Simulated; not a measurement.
YVO4:

```
Y V O
1.0
    -3.55000    3.55000    3.13500
     3.55000   -3.55000    3.13500
     3.55000    3.55000   -3.13500
Y V O
2 2 8
Direct
  0.75000 0.25000 0.50000
  0.00000 0.00000 0.00000
  0.25000 0.75000 0.50000
  0.50000 0.50000 0.00000
  0.65000 0.84000 0.19000
  0.59000 0.90000 0.69000
  0.65000 0.46000 0.81000
  0.21000 0.90000 0.31000
  0.10000 0.79000 0.69000
  0.16000 0.35000 0.81000
  0.10000 0.41000 0.31000
  0.54000 0.35000 0.19000
```

Base run:

```yaml
Program: an electronic-structure code
Functional: r2SCAN
Potentials_or_basis: built-in PAW
Cutoff: "500 eV (not typed: the program's choice for these potentials)"
k_mesh: 6 × 6 × 6
Occupations: fermi-dirac, width 0.05 eV
Spin: collinear spin, ferromagnetic start
Starting_moments: "[0.0, 0.0, 2.0, 2.0, 0.0, 0.0, 0.0, 0.0, 0.0, 0.0, 0.0, 0.0] μB"
```

Its results: band gap on the k mesh 3.63 eV, direct; pressure 9.7 GPa; net moment 0.00 μB per cell; largest force 3.319 eV/Å.

Question: The run is repeated on the same cell with these changes: functional from r2SCAN to PBEsol; cutoff from 500 eV (not typed: the program's choice for these potentials) to 420 eV (not typed: the program's choice for these potentials). What comes out?

Answer: Band gap on the k mesh 3.15 eV, direct; pressure 8.1 GPa; net moment 0.00 μB per cell; largest force 3.359 eV/Å.

r2SCAN gives the wider gap, since meta-GGAs in the generalised Kohn-Sham scheme recover part of the derivative discontinuity.

Caveats: the PAW data sets come from PBE, with cores solved anew for the run's functional, which leaves a small shift of forces and pressure; forces of over 1 eV/Å show positions far from the minimum, so gaps and moduli don't describe the material at rest; the starting moments weren't kept; the magnetic or orbital state may not be the lowest (some runs).

Wall times with 12 atoms in the input: PBEsol band structure, 37 s; r2SCAN band structure, 59 s. They ran on 4 threads of AMD EPYC 7R13 (Zen 3). Launch command: `dft run input.yaml --threads 4 --pin off --max-ram 11264MiB --backend cpu --events-out ev --progress --plain --runs-dir out`. The times give a sense of scale, and aren't a controlled comparison. The hosts were shared, and the program was a development build.
